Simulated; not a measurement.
# MgH$_{2}$O$_{2}$ at 3 GPa (stress–strain coefficients): relaxed-ion elastic tensor

Computed with DFT LDA, scalar-relativistic, plane waves, PAW. Cutoff 420 eV, 9×9×6 k-points (Γ-centred), fixed occupations. No spin polarisation.

The cell, relaxed at 3 GPa:
```
Mg H O
1.0
     3.06930    0.00000    0.00000
    -1.53465    2.65809    0.00000
     0.00000    0.00000    4.35725
Mg H O
1 2 2
Direct
  0.00000 0.00000 0.00000
  0.33333 0.66667 0.46110
  0.66667 0.33333 0.53890
  0.33333 0.66667 0.23686
  0.66667 0.33333 0.76314
```

The crystal is built of layers and no dispersion correction was added, so the binding between them is poorly described, and with it their spacing and whatever depends on it.

Problem. Give the relaxed-ion elastic constants (GPa, Voigt order xx yy zz yz xz xy, on the axes of the cell above).

Solution.
```
203.6  63.5  36.0  -4.5   0.0   0.0
 63.5 203.6  36.0   4.5   0.0   0.0
 35.9  35.9 145.0   0.0   0.0   0.0
 -4.5   4.5   0.0  46.0   0.0   0.0
  0.0   0.0   0.0   0.0  46.0  -4.5
  0.0   0.0   0.0   0.0  -4.5  70.0
```

Problem. Is the crystal stable against homogeneous strain?

Solution. Yes: the least eigenvalue of the tensor is 45.2 GPa.

Problem. And the moduli of a polycrystal (Hill averages)?

Solution. B = 89 GPa, G = 59 GPa, E = 144 GPa, ν = 0.23.

Cost: 1 run of about 2.8 core-minutes, on Arm Neoverse N1 (shared hosts).